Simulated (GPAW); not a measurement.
# Ir (Fm-3m) in GPAW: further runs

The runs below take Ir through relaxation of cell and atoms, with revPBE+D4, BLYP+D3(BJ), BLYP+D4.

All numbers are computed with GPAW 26.7.0; they aren't measurements. Logs are shortened: lines on timing, memory, paths and dates and some standing lists are left out, and cuts for length are marked. The log counts tension as positive stress, the text compression.

### 1 The crystal as given

The structure is cubic, space group Fm-3m (No. 225). The conventional cell has a = 3.831 Å, b = 3.831 Å, c = 3.831 Å, α = 90.00°, β = 90.00°, γ = 90.00°. Around Ir (site symmetry m-3m) lie 12 Ir at 2.71 Å.

### 2 Relaxation of cell and atoms, revPBE+D4

Contents of run.py:

```python
from ase.calculators.mixing import SumCalculator
from ase.filters import FrechetCellFilter
from ase.io import read, write
from ase.optimize import BFGS
from dftd4.ase import DFTD4
from gpaw import GPAW, PW

atoms = read('Ir.xyz')

calc = GPAW(mode=PW(600),
            xc='revPBE',
            kpts={'size': (12, 12, 12), 'gamma': True},
            occupations={'name': 'fermi-dirac', 'width': 0.05},
            nbands=16,
            convergence={'density': 1e-05, 'forces': 0.0001},
            maxiter=150,
            txt='gpaw.txt')
atoms.calc = SumCalculator([calc, DFTD4(method='revpbe')])
opt = BFGS(FrechetCellFilter(atoms), trajectory='relax.traj', logfile='-')
done = opt.run(fmax=0.01, steps=40)
calc.write('gs.gpw')
write('result.traj', atoms)
print('Converged:', done)
print('Cell:', atoms.cell.cellpar().round(4))
print('Volume:', round(atoms.get_volume(), 4))
print(atoms.get_scaled_positions().round(5))
```

Contents of Ir.xyz:

```xyz
1
Lattice="0.0000000000 1.9156000000 1.9156000000 1.9156000000 0.0000000000 1.9156000000 1.9156000000 1.9156000000 0.0000000000" Properties=species:S:1:pos:R:3 pbc="T T T"
Ir     0.0000000000      0.0000000000      0.0000000000
```

Potentials or basis: the program's PAW data sets (release 1.2.1) made for this functional, pw.

The run is started by

```
OMP_NUM_THREADS=1 python run.py
```

gpaw.txt:

```text
__  _  _
 | _ |_)|_||  |
 |__||  | ||/\| - 26.7.0

Input parameters:
  mode=PW(ecut=600.0),
  convergence={'density': 1e-05, 'forces': 0.0001},
  kpts=MonkhorstPack(size=(12, 12, 12), gamma=True),
  maxiter=150,
  nbands=16,
  occupations=Occupations(name='fermi-dirac', width=0.05),
  xc=XC(name='revPBE')

Diagonalizing LCAO Hamiltonian
Converting LCAO to pw mode

       Ir

Atoms  # Å, Bohr magnetons
|   | symbol |        x |        y |        z |    initial magnetic moments |
|---|--------|----------|----------|----------|-----------------------------|
| 0 |     Ir | 0.000000 | 0.000000 | 0.000000 | ( 0.0000,  0.0000,  0.0000) |

Unit cell  # Å
| periodic |        x |        y |        z |  lengths |    angles |
|----------|----------|----------|----------|----------|-----------|
|      yes | 0.000000 | 1.915600 | 1.915600 | 2.709068 | 60.000000 |
|      yes | 1.915600 | 0.000000 | 1.915600 | 2.709068 | 60.000000 |
|      yes | 1.915600 | 1.915600 | 0.000000 | 2.709068 | 60.000000 |

Number of symmetries: 48
Symmetry operations  # r_c * U_cc + t_c -> r_c
|    | kind |            matrix            |
|----|------|------------------------------|
|  0 |  σ   |  1, 0, 0,  1, 0,-1,  1,-1, 0 |
|  1 |  C2  |  1, 0, 0,  1,-1, 0,  1, 0,-1 |
|  2 |  E   |  1, 0, 0,  0, 1, 0,  0, 0, 1 |
|  3 |  σ   |  1, 0, 0,  0, 0, 1,  0, 1, 0 |
|  4 |  C4  |  1, 0,-1,  1, 0, 0,  1,-1, 0 |
|  5 |  S6  |  1, 0,-1,  1,-1, 0,  1, 0, 0 |
|  6 |  σ   |  1, 0,-1,  0, 1,-1,  0, 0,-1 |
|  7 |  C3  |  1, 0,-1,  0, 0,-1,  0, 1,-1 |
|  8 |  S6  |  1,-1, 0,  1, 0, 0,  1, 0,-1 |
|  9 |  C4  |  1,-1, 0,  1, 0,-1,  1, 0, 0 |
| 10 |  C3  |  1,-1, 0,  0,-1, 1,  0,-1, 0 |
| 11 |  σ   |  1,-1, 0,  0,-1, 0,  0,-1, 1 |
| 12 |  σ   |  0, 1, 0,  1, 0, 0,  0, 0, 1 |
| 13 |  C4  |  0, 1, 0,  0, 1,-1, -1, 1, 0 |
| 14 |  C3  |  0, 1, 0,  0, 0, 1,  1, 0, 0 |
| 15 |  S6  |  0, 1, 0, -1, 1, 0,  0, 1,-1 |
| 16 |  C2  |  0, 1,-1,  1, 0,-1,  0, 0,-1 |
| 17 |  σ   |  0, 1,-1,  0, 1, 0, -1, 1, 0 |
| 18 |  S4  |  0, 1,-1,  0, 0,-1,  1, 0,-1 |
| 19 |  C4  |  0, 1,-1, -1, 1, 0,  0, 1, 0 |
| 20 |  C3  |  0, 0, 1,  1, 0, 0,  0, 1, 0 |
| 21 |  σ   |  0, 0, 1,  0, 1, 0,  1, 0, 0 |
[... 128 lines left out ...]
convergence criteria:
- Maximum integral of absolute [dens]ity change: 1e-05 electrons / valence electron
- Maximum change in the atomic [forces] across last 2 cycles: 0.0001 eV/Ang OR
Maximum error relative to the maximum force is below inf
- Maximum [total energy] change in last 3 cyles: 0.0005 eV / valence electron
- Maximum integral of absolute [eigenst]ate change: 4e-08 eV^2 / valence electron
maximum number of iterations: 150

SCF iterations
|iter     | |      energy | eigst |  dens |force |
|---------|-|-------------|-------|-------|------|
|iter:   1| |   -8.918474 | +0.10 |       |      |
|iter:   2| |   -8.905838 | -2.91 | -1.46 |      |
|iter:   3| |   -8.871691 | -2.50 | -1.50 |      |
|iter:   4| |   -8.881317 | -3.35 | -2.13 |      |
|iter:   5| |   -8.885830 | -3.17 | -2.41 |      |
|iter:   6| |   -8.885847c| -5.70 | -3.63 |      |
|iter:   7| |   -8.885850c| -6.02 | -3.93 |      |
|iter:   8| |   -8.885850c| -7.65c| -5.39c|      |
|iter:   9| |   -8.885850c| -8.44c| -5.81c|-23.25c|

Converged in 9 steps
Energy contributions relative to reference atoms: (reference = -484494.888621)

Energy contributions:
  Kinetic:           7.148016
  Coulomb:          -6.495668
  Zero:             -0.204597
  External:          0.000000
  Xc:               -9.331266
  Entropy:          -0.004671
  Spinorbit:         0.000000
  ----------------------------
  Free energy:      -8.888186
  Extrapolated:     -8.885850

dipole moment: (-13.896331, -13.896331, -13.896331)  # |e|*Ang

Fermi level: 15.154
Eigenvalues  # (at kpt = [-0.000, -0.000, -0.000])
| band index |      eig [eV] | occ [0-2] |
|------------|---------------|-----------|
|          0 |       -34.343 |     2.000 |
|          1 |       -34.343 |     2.000 |
|          2 |       -34.343 |     2.000 |
|          3 |         4.015 |     2.000 |
|          4 |        11.218 |     2.000 |
|          5 |        11.218 |     2.000 |
[... 11 lines left out ...]
No gap
No difference between direct/indirect transitions

Stress tensor  # eV/Ang^3
|         x |         y |         z |
|-----------|-----------|-----------|
| -0.083432 | -0.000000 |  0.000000 |
| -0.000000 | -0.083432 |  0.000000 |
|  0.000000 |  0.000000 | -0.083432 |

Forces  # eV/Ang
|       x |        y |        z |
|---------|----------|----------|
| 0.00000 | -0.00000 | -0.00000 |  # Ir   0

Interpolating wave functions to new cell

       Ir

Atoms  # Å, Bohr magnetons
|   | symbol |         x |         y |        z |    initial magnetic moments |
|---|--------|-----------|-----------|----------|-----------------------------|
| 0 |     Ir | -0.000000 | -0.000000 | 0.000000 | ( 0.0000,  0.0000,  0.0000) |

Unit cell  # Å
| periodic |         x |        y |        z |  lengths |    angles |
|----------|-----------|----------|----------|----------|-----------|
|      yes | -0.000000 | 1.908593 | 1.908593 | 2.699158 | 60.000000 |
|      yes |  1.908593 | 0.000000 | 1.908593 | 2.699158 | 60.000000 |
|      yes |  1.908593 | 1.908593 | 0.000000 | 2.699158 | 60.000000 |

Number of symmetries: 48
Symmetry operations  # r_c * U_cc + t_c -> r_c
|    | kind |            matrix            |
|----|------|------------------------------|
|  0 |  σ   |  1, 0, 0,  1, 0,-1,  1,-1, 0 |
|  1 |  C2  |  1, 0, 0,  1,-1, 0,  1, 0,-1 |
|  2 |  E   |  1, 0, 0,  0, 1, 0,  0, 0, 1 |
|  3 |  σ   |  1, 0, 0,  0, 0, 1,  0, 1, 0 |
|  4 |  C4  |  1, 0,-1,  1, 0, 0,  1,-1, 0 |
|  5 |  S6  |  1, 0,-1,  1,-1, 0,  1, 0, 0 |
|  6 |  σ   |  1, 0,-1,  0, 1,-1,  0, 0,-1 |
|  7 |  C3  |  1, 0,-1,  0, 0,-1,  0, 1,-1 |
|  8 |  S6  |  1,-1, 0,  1, 0, 0,  1, 0,-1 |
|  9 |  C4  |  1,-1, 0,  1, 0,-1,  1, 0, 0 |
| 10 |  C3  |  1,-1, 0,  0,-1, 1,  0,-1, 0 |
| 11 |  σ   |  1,-1, 0,  0,-1, 0,  0,-1, 1 |
| 12 |  σ   |  0, 1, 0,  1, 0, 0,  0, 0, 1 |
| 13 |  C4  |  0, 1, 0,  0, 1,-1, -1, 1, 0 |
| 14 |  C3  |  0, 1, 0,  0, 0, 1,  1, 0, 0 |
| 15 |  S6  |  0, 1, 0, -1, 1, 0,  0, 1,-1 |
| 16 |  C2  |  0, 1,-1,  1, 0,-1,  0, 0,-1 |
| 17 |  σ   |  0, 1,-1,  0, 1, 0, -1, 1, 0 |
| 18 |  S4  |  0, 1,-1,  0, 0,-1,  1, 0,-1 |
| 19 |  C4  |  0, 1,-1, -1, 1, 0,  0, 1, 0 |
| 20 |  C3  |  0, 0, 1,  1, 0, 0,  0, 1, 0 |
| 21 |  σ   |  0, 0, 1,  0, 1, 0,  1, 0, 0 |
[... 128 lines left out ...]
convergence criteria:
- Maximum integral of absolute [dens]ity change: 1e-05 electrons / valence electron
- Maximum change in the atomic [forces] across last 2 cycles: 0.0001 eV/Ang OR
Maximum error relative to the maximum force is below inf
- Maximum [total energy] change in last 3 cyles: 0.0005 eV / valence electron
- Maximum integral of absolute [eigenst]ate change: 4e-08 eV^2 / valence electron
maximum number of iterations: 150

SCF iterations
|iter     | |      energy | eigst |  dens |force |
|---------|-|-------------|-------|-------|------|
|iter:   1| |   -8.874765 | -2.25 |       |      |
|iter:   2| |   -8.873865 | -5.24 | -2.17 |      |
|iter:   3| |   -8.870530c| -4.17 | -2.21 |      |
|iter:   4| |   -8.870665c| -5.14 | -3.07 |      |
|iter:   5| |   -8.870744c| -4.94 | -3.40 |      |
|iter:   6| |   -8.870744c| -7.96c| -4.46 |      |
|iter:   7| |   -8.870743c| -8.29c| -4.80 |      |
|iter:   8| |   -8.870743c| -9.75c| -6.34c|      |
|iter:   9| |   -8.870743c|-10.36c| -6.60c|-24.63c|

Converged in 9 steps
Energy contributions relative to reference atoms: (reference = -484494.888621)

Energy contributions:
  Kinetic:           8.875132
  Coulomb:          -7.968859
  Zero:             -0.208086
  External:          0.000000
  Xc:               -9.566643
  Entropy:          -0.004576
  Spinorbit:         0.000000
  ----------------------------
  Free energy:      -8.873031
  Extrapolated:     -8.870743

dipole moment: (-13.846915, -13.846915, -13.846915)  # |e|*Ang

Fermi level: 15.397
Eigenvalues  # (at kpt = [-0.000, -0.000, -0.000])
| band index |      eig [eV] | occ [0-2] |
|------------|---------------|-----------|
|          0 |       -34.124 |     2.000 |
|          1 |       -34.124 |     2.000 |
|          2 |       -34.124 |     2.000 |
|          3 |         4.139 |     2.000 |
|          4 |        11.393 |     2.000 |
|          5 |        11.393 |     2.000 |
[... 11 lines left out ...]
No gap
No difference between direct/indirect transitions

Stress tensor  # eV/Ang^3
|         x |         y |         z |
|-----------|-----------|-----------|
| -0.111983 |  0.000000 |  0.000000 |
|  0.000000 | -0.111983 |  0.000000 |
|  0.000000 |  0.000000 | -0.111983 |

Forces  # eV/Ang
|        x |        y |       z |
|----------|----------|---------|
| -0.00000 | -0.00000 | 0.00000 |  # Ir   0

Interpolating wave functions to new cell

       Ir

Atoms  # Å, Bohr magnetons
|   | symbol |        x |         y |         z |    initial magnetic moments |
|---|--------|----------|-----------|-----------|-----------------------------|
| 0 |     Ir | 0.000000 | -0.000000 | -0.000000 | ( 0.0000,  0.0000,  0.0000) |

Unit cell  # Å
| periodic |         x |        y |         z |  lengths |    angles |
|----------|-----------|----------|-----------|----------|-----------|
|      yes | -0.000000 | 1.910745 |  1.910745 | 2.702201 | 60.000000 |
|      yes |  1.910745 | 0.000000 |  1.910745 | 2.702201 | 60.000000 |
|      yes |  1.910745 | 1.910745 | -0.000000 | 2.702201 | 60.000000 |

Number of symmetries: 48
Symmetry operations  # r_c * U_cc + t_c -> r_c
|    | kind |            matrix            |
|----|------|------------------------------|
|  0 |  σ   |  1, 0, 0,  1, 0,-1,  1,-1, 0 |
|  1 |  C2  |  1, 0, 0,  1,-1, 0,  1, 0,-1 |
|  2 |  E   |  1, 0, 0,  0, 1, 0,  0, 0, 1 |
|  3 |  σ   |  1, 0, 0,  0, 0, 1,  0, 1, 0 |
|  4 |  C4  |  1, 0,-1,  1, 0, 0,  1,-1, 0 |
|  5 |  S6  |  1, 0,-1,  1,-1, 0,  1, 0, 0 |
|  6 |  σ   |  1, 0,-1,  0, 1,-1,  0, 0,-1 |
|  7 |  C3  |  1, 0,-1,  0, 0,-1,  0, 1,-1 |
|  8 |  S6  |  1,-1, 0,  1, 0, 0,  1, 0,-1 |
|  9 |  C4  |  1,-1, 0,  1, 0,-1,  1, 0, 0 |
| 10 |  C3  |  1,-1, 0,  0,-1, 1,  0,-1, 0 |
| 11 |  σ   |  1,-1, 0,  0,-1, 0,  0,-1, 1 |
| 12 |  σ   |  0, 1, 0,  1, 0, 0,  0, 0, 1 |
| 13 |  C4  |  0, 1, 0,  0, 1,-1, -1, 1, 0 |
| 14 |  C3  |  0, 1, 0,  0, 0, 1,  1, 0, 0 |
| 15 |  S6  |  0, 1, 0, -1, 1, 0,  0, 1,-1 |
| 16 |  C2  |  0, 1,-1,  1, 0,-1,  0, 0,-1 |
| 17 |  σ   |  0, 1,-1,  0, 1, 0, -1, 1, 0 |
| 18 |  S4  |  0, 1,-1,  0, 0,-1,  1, 0,-1 |
| 19 |  C4  |  0, 1,-1, -1, 1, 0,  0, 1, 0 |
| 20 |  C3  |  0, 0, 1,  1, 0, 0,  0, 1, 0 |
| 21 |  σ   |  0, 0, 1,  0, 1, 0,  1, 0, 0 |
[... 128 lines left out ...]
convergence criteria:
- Maximum integral of absolute [dens]ity change: 1e-05 electrons / valence electron
- Maximum change in the atomic [forces] across last 2 cycles: 0.0001 eV/Ang OR
Maximum error relative to the maximum force is below inf
- Maximum [total energy] change in last 3 cyles: 0.0005 eV / valence electron
- Maximum integral of absolute [eigenst]ate change: 4e-08 eV^2 / valence electron
maximum number of iterations: 150

SCF iterations
|iter     | |      energy | eigst |  dens |force |
|---------|-|-------------|-------|-------|------|
|iter:   1| |   -8.876234 | -3.02 |       |      |
|iter:   2| |   -8.876151 | -6.17 | -2.68 |      |
|iter:   3| |   -8.875831c| -5.20 | -2.73 |      |
|iter:   4| |   -8.875843c| -6.18 | -3.59 |      |
|iter:   5| |   -8.875849c| -5.97 | -3.92 |      |
|iter:   6| |   -8.875849c| -7.69c| -5.04c|      |
|iter:   7| |   -8.875849c| -8.04c| -5.33c|-24.53c|

Converged in 7 steps
Energy contributions relative to reference atoms: (reference = -484494.888621)

Energy contributions:
  Kinetic:           8.337338
  Coulomb:          -7.510165
  Zero:             -0.207021
  External:          0.000000
  Xc:               -9.493699
  Entropy:          -0.004605
  Spinorbit:         0.000000
  ----------------------------
  Free energy:      -8.878152
  Extrapolated:     -8.875849

dipole moment: (-13.862103, -13.862103, -13.862103)  # |e|*Ang

Fermi level: 15.322
Eigenvalues  # (at kpt = [-0.000, -0.000, -0.000])
| band index |      eig [eV] | occ [0-2] |
|------------|---------------|-----------|
|          0 |       -34.191 |     2.000 |
|          1 |       -34.191 |     2.000 |
|          2 |       -34.191 |     2.000 |
|          3 |         4.100 |     2.000 |
|          4 |        11.339 |     2.000 |
|          5 |        11.339 |     2.000 |
[... 11 lines left out ...]
No gap
No difference between direct/indirect transitions

Stress tensor  # eV/Ang^3
|         x |         y |         z |
|-----------|-----------|-----------|
| -0.103047 | -0.000000 | -0.000000 |
| -0.000000 | -0.103047 | -0.000000 |
| -0.000000 | -0.000000 | -0.103047 |

Forces  # eV/Ang
|        x |        y |        z |
|----------|----------|----------|
| -0.00000 | -0.00000 | -0.00000 |  # Ir   0

# Writing to gs.gpw (mode='')
```

It took 24 s on 1 thread of Intel Xeon Platinum 8488C (Sapphire Rapids), shared host; peak memory 0.17 GiB.

Results:

| Item | Value |
| --- | --- |
| Free energy | -10.3813 eV |
| Relaxed volume | 13.95 Å³/atom |
| Relaxed cell | a = 2.702 Å, b = 2.702 Å, c = 2.702 Å, α = 60.00°, β = 60.00°, γ = 60.00° |
| Space group after relaxing (to 0.05 Å) | Fm-3m (No. 225) |
| Energy gained by relaxing | 0.9 meV/atom |
| Ionic steps | 3 |
| Pressure after relaxing | 0.0 GPa |
| Band gap on the k mesh | none (metal or under the smearing width) |
| Dispersion energy per atom | -1.503 eV |

Step by step:
```tsv
step	energy change (eV)	largest force (eV/Å)	pressure (GPa)	volume (Å³)
1	0.0000	0.0000	-2.92	14.06
2	-0.0007	0.0000	1.31	13.90
3	-0.0009	0.0000	-0.01	13.95
```

Final structure:
```cif
data_structure
_symmetry_space_group_name_H-M 'P 1'
_symmetry_Int_Tables_number 1
_cell_length_a 2.7022
_cell_length_b 2.7022
_cell_length_c 2.7022
_cell_angle_alpha 60.000
_cell_angle_beta 60.000
_cell_angle_gamma 60.000
_cell_volume 13.95
loop_
_atom_site_label
_atom_site_type_symbol
_atom_site_fract_x
_atom_site_fract_y
_atom_site_fract_z
_atom_site_occupancy
Ir1 Ir 0.00000 0.00000 0.00000 1
```

Caveat: the real-space grid changes only in steps as the cell moves; pairwise dispersion overbinds metals, which lowers pressure and volume.

(Part 1 of 2 ends here.)
